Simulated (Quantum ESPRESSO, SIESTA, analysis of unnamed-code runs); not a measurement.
# Levels of V_N in GaN (P6_3mc), rung by rung (SIESTA), part 2 of 3

Question: at which Fermi levels does V_N in GaN (P6_3mc) change its charge, and how much of the answer depends on the basis and the k-points? The model is a cell of 72 host atoms with 1 N taken out.

SIESTA 5.4.2; SIESTA numerical-orbital DFT, PBEsol, DZP basis, PseudoDojo 0.4.1 potentials converted to PSML; charged supercells in a uniform background, point-charge correction with alignment at far sites.

So far. Step 2 (Band edges): The gap at this level is 1.79 eV.

### Step 3. Relaxing each charge state

Level of this step: SIESTA numerical-orbital DFT, PBEsol, DZP basis, PseudoDojo 0.4.1 potentials converted to PSML; relaxation of all atoms of a defect supercell at fixed charge in a uniform background (SIESTA).

Each state starts from the atoms near the defect displaced at random, so that no symmetry of the ideal site is imposed. An odd electron count needs spin polarisation, and the total moment is held fixed to keep the state apart from its neighbours in spin. Basis functions without a nucleus stand at the vacant site, for electrons that may collect there. Charge +2 is shown in full.

File defect.fdf:

```
SystemName                      Ga36N35
SystemLabel                     defect
NumberOfSpecies                 3
NumberOfAtoms                   72
%block ChemicalSpeciesLabel
  1   31 Ga
  2    7 N
  3   -7 N_ghost
%endblock ChemicalSpeciesLabel
LatticeConstant                 1.0 Ang
%block LatticeVectors
     9.608457000    -0.001719000     0.000000000
    -4.805718000     8.320308000     0.000000000
     0.000000000     0.000000000    10.426414000
%endblock LatticeVectors
AtomicCoordinatesFormat         Fractional
%block AtomicCoordinatesAndAtomicSpecies
     0.224540543     0.115587947     0.252689631  1
     0.106639224     0.219948606     0.496287638  1
     0.225181974     0.110765642     0.441761065  2
     0.111123042     0.222210286     0.187955034  2
     0.222210187     0.111123047     0.749480790  1
     0.111123146     0.222210286     0.999480742  1
     0.222210291     0.111123047     0.937954986  2
     0.111123042     0.222210286     0.687955034  2
     0.216389921     0.442166571     0.248431743  1
     0.111123146     0.555543619     0.499480742  1
     0.225549820     0.443278209     0.434954427  2
     0.111123042     0.555543619     0.187955034  2
     0.222210187     0.444456381     0.749480790  1
     0.111123146     0.555543619     0.999480742  1
     0.222210291     0.444456381     0.937954986  2
     0.111123042     0.555543619     0.687955034  2
     0.222210187     0.777789714     0.249480790  1
     0.111123146     0.888876953     0.499480742  1
     0.222210291     0.777789714     0.437954986  2
     0.111123042     0.888876953     0.187955034  2
     0.222210187     0.777789714     0.749480790  1
     0.111123146     0.888876953     0.999480742  1
     0.222210291     0.777789714     0.937954986  2
     0.111123042     0.888876953     0.687955034  2
     0.556228545     0.113796520     0.253733401  1
     0.446262455     0.218491411     0.501146444  1
     0.557464978     0.110616604     0.433617114  2
     0.445927622     0.218154174     0.189409552  2
     0.555543521     0.111123047     0.749480790  1
     0.444456479     0.222210286     0.999480742  1
     0.555543625     0.111123047     0.937954986  2
     0.449181688     0.227544661     0.689090106  2
     0.551821381     0.446678391     0.249381578  1
     0.440633887     0.550380236     0.501652943  1
     0.447842788     0.554113817     0.185233422  2
     0.551086799     0.442857513     0.752645126  1
     0.444456479     0.555543619     0.999480742  1
     0.555543625     0.444456381     0.937954986  2
     0.441105516     0.551226039     0.691105307  2
     0.559474601     0.776012109     0.248362144  1
     0.444456479     0.888876953     0.499480742  1
     0.554476374     0.778779438     0.442460552  2
     0.444456375     0.888876953     0.187955034  2
     0.555543521     0.777789714     0.749480790  1
     0.444456479     0.888876953     0.999480742  1
     0.555543625     0.777789714     0.937954986  2
     0.444456375     0.888876953     0.687955034  2
     0.888876854     0.111123047     0.249480790  1
     0.772659434     0.221296638     0.501460193  1
     0.888876958     0.111123047     0.437954986  2
     0.777789709     0.222210286     0.187955034  2
     0.888876854     0.111123047     0.749480790  1
     0.777789813     0.222210286     0.999480742  1
     0.888876958     0.111123047     0.937954986  2
     0.777789709     0.222210286     0.687955034  2
     0.886504175     0.438521826     0.248959498  1
     0.773847267     0.556393447     0.496963618  1
     0.894177461     0.449049911     0.439336163  2
     0.781251684     0.556548946     0.184092694  2
     0.888876854     0.444456381     0.749480790  1
     0.777789813     0.555543619     0.999480742  1
     0.888876958     0.444456381     0.937954986  2
     0.773692875     0.550445388     0.690057005  2
     0.884684201     0.773444783     0.246739227  1
     0.781752091     0.889029162     0.496293771  1
     0.886923066     0.773846385     0.441573883  2
     0.777789709     0.888876953     0.187955034  2
     0.888876854     0.777789714     0.749480790  1
     0.777789813     0.888876953     0.999480742  1
     0.888876958     0.777789714     0.937954986  2
     0.777789709     0.888876953     0.687955034  2
     0.555543625     0.444456381     0.437954986  3
%endblock AtomicCoordinatesAndAtomicSpecies
%block kgrid.MonkhorstPack
    1   0   0  0.25
    0   1   0  0.25
    0   0   1  0.25
%endblock kgrid.MonkhorstPack
XC.Functional                   GGA
XC.Authors                      PBEsol
PAO.BasisSize                   DZP
PAO.EnergyShift                 0.005 Ry
Mesh.Cutoff                     300 Ry
NetCharge                       2.0
Spin                            polarized
%block DM.InitSpin
    26   0.200
    33   0.200
    34   0.200
    35   0.200
    57   0.200
%endblock DM.InitSpin
Spin.Fix                        true
Spin.Total                      1.0
OccupationFunction              FD
ElectronicTemperature           0.01 eV
MaxSCFIterations                150
SCF.MustConverge                true
SCF.Mixer.Method                Pulay
SCF.Mixer.Weight                0.1
SCF.Mixer.History               10
SCF.DM.Tolerance                3.0e-4
SCF.H.Tolerance                 3.0e-3 eV
WriteForces                     true
Charge.Mulliken                 end
SaveRho                         true
SaveElectrostaticPotential      true
Charge.Hirshfeld                end
Charge.Voronoi                  end
MD.TypeOfRun                    Broyden
MD.Steps                        90
MD.MaxForceTol                  0.04 eV/Ang
MD.MaxDispl                     0.15 Ang
WriteCoorStep                   true
AtomCoorFormatOut               Fractional
%block Geometry.Constraints
  atom [72]
%endblock Geometry.Constraints
```

Started as:

```console
> OMP_NUM_THREADS=1 siesta defect.fdf > defect.out
```

The program printed:

```text
Version         : 5.4.2

                           ***********************
                           *  WELCOME TO SIESTA  *
                           ***********************

[...]
reinit: Reading from file defect.fdf

reinit: -----------------------------------------------------------------------
reinit: System Name: Ga36N35
reinit: -----------------------------------------------------------------------
reinit: System Label: defect
reinit: -----------------------------------------------------------------------

[...]
initatom: Reading input for the pseudopotentials and atomic orbitals ----------
Species number:   1 Atomic number:   31 Label: Ga
Species number:   2 Atomic number:    7 Label: N
Species number:   3 Atomic number:   -7 Label: N_ghost (floating PAOs)

[... pseudopotential checks and orbital generation ...]

prinput: Basis input

PAO.BasisType split

%block ChemicalSpeciesLabel
    1   31 Ga                      # Species index, atomic number, species label
    2    7 N                       # Species index, atomic number, species label
    3   -7 N_ghost                 # Species index, atomic number, species label
%endblock ChemicalSpeciesLabel

%block PAO.Basis                 # Define Basis set
# WARNING: This information might be incomplete!
Ga                    4                    # Species label, number of l-shells
 n=4   0   2                         # n, l, Nzeta
   6.217      4.287
   1.000      1.000
 n=4   1   2                         # n, l, Nzeta
   8.738      6.186
   1.000      1.000
 n=3   2   1                         # n, l, Nzeta
   3.373
   1.000
 n=4   2   1                         # n, l, Nzeta
   8.738
   1.000
N                     2                    # Species label, number of l-shells
 n=2   0   2                         # n, l, Nzeta
   4.265      2.697
   1.000      1.000
 n=2   1   2 P   1                   # n, l, Nzeta, Polarization, NzetaPol
   5.254      3.313
   1.000      1.000
N_ghost               2                    # Species label, number of l-shells
 n=2   0   2                         # n, l, Nzeta
   4.265      2.697
   1.000      1.000
 n=2   1   2 P   1                   # n, l, Nzeta, Polarization, NzetaPol
[...]
%endblock PAO.Basis

prinput: ----------------------------------------------------------------------

coor:   Atomic-coordinates input format  =     Fractional

[...]
siesta: System type = bulk

initatomlists: Number of atoms, orbitals, and projectors:     72  1116   928

[... echo of the settings ...]

siesta: k-grid: Number of k-points = 1
siesta: k-points from Monkhorst-Pack grid
siesta: k-cutoff (effective) =     4.803 Ang
siesta: k-point supercell and displacements
siesta: k-grid:     1     0     0      0.250
siesta: k-grid:     0     1     0      0.250
siesta: k-grid:     0     0     1      0.250

diag: Algorithm                                     = D&C
diag: Absolute tolerance                            =  0.100E-15
diag: Orthogonalization factor                      =  0.100E-05

superc: Internal auxiliary supercell:     5 x     5 x     3  =      75
superc: Number of atoms, orbitals, and projectors:   5400  83700  69600

siesta: Constraint (1): pos
  [ 72 ]

                     ====================================
                        Begin Broyden opt. move =      0
                     ====================================

[...]
superc: Internal auxiliary supercell:     5 x     5 x     3  =      75
superc: Number of atoms, orbitals, and projectors:   5400  83700  69600

outcell: Unit cell vectors (Ang):
        9.608457   -0.001719    0.000000
       -4.805718    8.320308    0.000000
        0.000000    0.000000   10.426414

outcell: Cell vector modules (Ang)   :    9.608457    9.608457   10.426414
outcell: Cell angles (23,13,12) (deg):     90.0000     90.0000    120.0205
outcell: Cell volume (Ang**3)        :    833.4569
[...]
Initializing Density Matrix...

[...]
DM filled with atomic data (user-defined):
Note: For starting DM, Qtot, Tr[D*S] =        641.00000000        643.00000000

InitMesh: MESH = 90 x 90 x 120 = 972000
InitMesh: Mesh cutoff (required, used) =   300.000   323.243 Ry

[...]
iscf     Eharris(eV)        E_KS(eV)     FreeEng(eV)     dDmax     Ef_up Ef_dn(eV) dHmax(eV)
   scf:    1   -84210.177621   -84536.222220   -84536.222220  0.523452 -5.155775 -7.615172 12.447639
[...]
scf:    2   -82377.292673   -83930.011825   -83930.015822  0.870193 -2.851455 -3.002789 69.739493
[...]
scf:    3   -84624.416247   -84622.676289   -84622.676289  0.847881 -4.682521 -7.183380  4.905456
[...]
scf:    4   -84639.429506   -84637.291227   -84637.296096  0.078886 -4.823739 -6.680617  3.944961
[...]
scf:    5   -84637.877771   -84637.604082   -84637.609823  0.006850 -4.750674 -6.706114  3.088133
[...]
scf:    6   -84636.730203   -84637.780749   -84637.781724  0.056891 -4.479524 -6.689614  2.199249
[...]
scf:    7   -84638.251285   -84638.053091   -84638.056550  0.014569 -4.526448 -6.694143  1.106277
[...]
scf:    8   -84637.486357   -84638.006503   -84638.011351  0.050270 -4.644890 -6.693228  1.717822
[...]
scf:    9   -84638.011169   -84638.010592   -84638.015789  0.002539 -4.648094 -6.695858  1.831767
[...]
scf:    2   -84639.363670   -84639.371794   -84639.371794  0.002594 -4.069438 -6.015046  0.170742
[...]
scf:    3   -84639.376292   -84639.375472   -84639.375472  0.001979 -4.070931 -6.016456  0.012448
[...]
scf:    4   -84639.375491   -84639.375484   -84639.375484  0.000075 -4.070787 -6.016327  0.005583
[...]
scf:    5   -84639.375487   -84639.375486   -84639.375486  0.000030 -4.070802 -6.016347  0.003591
[...]
scf:    6   -84639.375486   -84639.375486   -84639.375486  0.000019 -4.070810 -6.016363  0.002186
     spin moment: {S} , |S| = {        0.0        0.0    1.00000 }     1.00000

SCF Convergence by DM+H criterion
[...]
SCF cycle converged after 6 iterations

[...]
siesta: E_KS(eV) =           -84639.3755

siesta: Atomic forces (eV/Ang):
     1    0.007509    0.001682   -0.003799
     2   -0.000622    0.001199    0.002293
     3    0.000734    0.004496   -0.007407
     4    0.001130    0.000026    0.006011
     5    0.000990   -0.000410    0.005869
     6   -0.006919   -0.001466    0.006834
     7   -0.004204   -0.008677    0.002958
     8   -0.000820   -0.003894    0.000537
     9    0.011616    0.002056    0.004267
    10    0.002394   -0.014662   -0.001450
[...]
68    0.002945    0.002730    0.006967
    69   -0.003369    0.008326    0.009630
    70    0.000008    0.007475    0.002834
    71    0.000352    0.004740    0.001737
    72    0.002778   -0.000757   -0.000672
   Tot   -0.007485    0.035093   -0.004058
   Max    0.032505
   Res    0.007679    sqrt( Sum f_i^2 / 3N )
   Max    0.032505    constrained

Stress tensor Voigt[x,y,z,yz,xz,xy] (kbar):      -12.13       -3.54      -12.52        0.39        0.24        7.53
[...]
outcoor: Relaxed atomic coordinates (fractional):
    0.22012843    0.10970571    0.24831421   1       1  Ga
    0.10887381    0.22083757    0.50112216   1       2  Ga
    0.22122163    0.11165129    0.43721570   2       3  N
    0.11106043    0.22159474    0.18786086   2       4  N
    0.21981001    0.10983957    0.75093411   1       5  Ga
    0.11028504    0.22190680    0.99936122   1       6  Ga
    0.22186871    0.11102152    0.93851087   2       7  N
    0.11081736    0.22159240    0.68835691   2       8  N
    0.22010299    0.44268295    0.24798105   1       9  Ga
    0.11145185    0.55648741    0.50036821   1      10  Ga
    0.22117739    0.44228278    0.43710351   2      11  N
    0.11129069    0.55535285    0.18799211   2      12  N
    0.21972511    0.44245880    0.75084792   1      13  Ga
    0.11104586    0.55611952    0.99929169   1      14  Ga
    0.22166497    0.44433220    0.93843526   2      15  N
    0.11098894    0.55521435    0.68772161   2      16  N
    0.22251341    0.77735777    0.24860393   1      17  Ga
    0.11138316    0.88767005    0.50054353   1      18  Ga
    0.22212864    0.77756762    0.43766002   2      19  N
    0.11151146    0.88840733    0.18804148   2      20  N
[...]
0.77902883    0.55633989    0.99783634   1      61  Ga
[...]
0.77679771    0.55483762    0.68819473   2      63  N
    0.89013699    0.77955262    0.24806168   1      64  Ga
    0.77868550    0.89057105    0.50105817   1      65  Ga
    0.88764284    0.77808837    0.43692440   2      66  N
    0.77802244    0.88847107    0.18780449   2      67  N
    0.88951736    0.77947562    0.75084680   1      68  Ga
    0.77778171    0.88931342    0.99929948   1      69  Ga
    0.88877588    0.77782613    0.93845237   2      70  N
    0.77786155    0.88860632    0.68831393   2      71  N
    0.55554362    0.44445638    0.43795499   3      72  N_ghost

[...]
siesta: Final energy (eV):
siesta:  Band Struct. =  -10744.685483
siesta:       Kinetic =   68081.929240
siesta:       Hartree =   21671.993105
[...]
siesta:         Exch. =  -21762.437043
siesta:         Corr. =   -1404.321899
[...]
siesta:   Exch.-corr. =  -23166.758942
siesta:  Ion-electron = -105801.192841
siesta:       Ion-ion =  -45425.346047
[...]
siesta:         Total =  -84639.375486
siesta:      Fermi_up =      -4.070810
siesta:      Fermi_dn =      -6.016363

siesta: Stress tensor (static) (eV/Ang**3):
siesta:    -0.007571    0.004701    0.000152
siesta:     0.004701   -0.002207    0.000244
siesta:     0.000152    0.000244   -0.007815

siesta: Cell volume =        833.456888 Ang**3

siesta: Pressure (static):
siesta:                Solid            Molecule  Units
siesta:           0.00006387          0.00006531  Ry/Bohr**3
siesta:           0.00586409          0.00599635  eV/Ang**3
siesta:           9.39530064          9.60720549  kBar

[...]
mulliken: Qtot =      321.000

[...]
mulliken: Qtot =      320.000

Mulliken Atomic Populations:
Atom #   charge [q] valence [e]      Sz [e]  Species
     1     0.947207   12.052793    0.002331  Ga
     2     0.941197   12.058803    0.006047  Ga
     3    -0.889652    5.889652    0.052960  N
     4    -0.890304    5.890304    0.000233  N
     5     0.942703   12.057297   -0.000157  Ga
     6     0.920656   12.079344   -0.000055  Ga
     7    -0.892639    5.892639    0.004808  N
     8    -0.890622    5.890622    0.000264  N
     9     0.956992   12.043008    0.001194  Ga
    10     0.925557   12.074443    0.003735  Ga
    11    -0.884309    5.884309    0.023444  N
    12    -0.892239    5.892239    0.001810  N
    13     0.941593   12.058407    0.001396  Ga
    14     0.942210   12.057790   -0.000463  Ga
    15    -0.892829    5.892829    0.005293  N
    16    -0.888247    5.888247    0.001408  N
    17     0.924684   12.075316    0.000305  Ga
    18     0.936764   12.063236   -0.004185  Ga
    19    -0.886150    5.886150    0.001675  N
    20    -0.891959    5.891959    0.001830  N
[...]
61     0.949822   12.050178    0.001322  Ga
[...]
63    -0.881060    5.881060    0.024533  N
    64     0.951303   12.048697    0.002132  Ga
    65     0.938524   12.061476    0.007116  Ga
    66    -0.889205    5.889205    0.053642  N
    67    -0.890129    5.890129    0.000908  N
    68     0.939292   12.060708   -0.000019  Ga
    69     0.919528   12.080472   -0.000225  Ga
    70    -0.892793    5.892793    0.005196  N
    71    -0.890398    5.890398   -0.000135  N
    72     4.932504    0.067496    0.084411  N_ghost
 Total     7.000000                1.000000

[...]
Job completed
```

The steps and moves of this run count from the displaced start.

Step by step:

```
step  energy less that of the first step (eV)  largest force (eV/Å)
   0                                   0.0000                1.8669
   1                                  -0.5813                1.0207
   2                                  -0.8724                1.0170
   3                                  -0.9989                0.7701
   4                                  -1.0835                0.5444
   5                                  -1.1601                0.1672
   6                                  -1.1740                0.1461
   7                                  -1.1810                0.0655
   8                                  -1.1832                0.0537
   9                                  -1.1850                0.0325
```

The atoms that moved most (Å):

```
atom      dx      dy      dz  length
Ga57   0.174   0.068   0.081   0.204
Ga33   0.049  -0.021  -0.186   0.194
Ga34  -0.118   0.113   0.031   0.166
Ga26  -0.035  -0.137   0.042   0.147
Ga25   0.027  -0.033  -0.059   0.073
 N58  -0.035  -0.055  -0.024   0.070
 Ga1  -0.014  -0.049  -0.046   0.068
 N35  -0.046   0.013   0.046   0.067
```

The atoms nearest to the centre after the run:

```
atom  distance (Å)
Ga34         2.114
Ga57         2.119
Ga26         2.135
Ga33         2.153
 N28         3.184
 N35         3.185
 N59         3.185
 N63         3.193
 N42         3.196
 N58         3.197
 N39         3.197
 N66         3.197
 N32         3.200
 N11         3.202
 N27         3.203
  N3         3.204
```

Energies on the run's own zero. States near gap, by row:

```
spin  k  band  energy (eV)  filled by count
  up  0   317       -7.057                1
  up  0   318       -6.986                1
  up  0   319       -6.796                1
  up  0   320       -6.733                1
  up  0   321       -6.232                1
  up  0   322        -3.83                0
  up  0   323       -3.478                0
  up  0   324       -3.438                0
  up  0   325       -2.816                0
down  0   316       -7.065                1
down  0   317       -7.046                1
down  0   318       -6.977                1
down  0   319       -6.784                1
down  0   320       -6.724                1
down  0   321       -5.694                0
down  0   322       -3.611                0
down  0   323       -3.248                0
down  0   324       -3.175                0
```

The states that were run, at one point at (¼, ¼, ¼), on 1 MPI rank of Intel Xeon 6975P-C (Granite Rapids), shared host:

```
charge  moment (μB)    outcome  structures computed  largest displacement of a host atom from its site (Å)  lowest empty less highest filled level (eV)
    +1            0  converged                    7                                                   0.03                                         2.60
    −1            0  converged                   14                                                   0.30                                         1.27
    +2            1  converged                   10                                                   0.19                                         0.54
     0            1  converged                   14                                                   0.14                                         0.39
    +3            0  converged                   18                                                   0.41                                         1.47
```

Against the host's sites the lattice moves most at charge +3 (0.41 Å); the smallest move among the states is 0.03 Å.

(Continued in part 3 of 3.)

[Logs are printed without paths, hosts, clocks, repeated set-up lines and the standing remarks that a program may print on its own settings, such as how far it seeks lower states.]

[Hosts, paths, dates, database ids (printed as entryN), source tags and the programs' standing remarks are cut or masked in the printed files.]

[For some hosts the program warned that the k-mesh of the response run may be too coarse for force constants and the static dielectric constant; such warnings are not shown here.]

[Charge tables in the logs are Mulliken or Hirshfeld populations, whose sizes and signs can differ; where basis functions stand at a vacancy, SIESTA counts their charge against the missing atom's valence.]

[In relaxation paths of CP2K, step 0 can be the structure after the first move, since the trajectory file begins there, and the last row can be the final structure solved once more.]

[This study's Quantum ESPRESSO runs used version 7.5.]
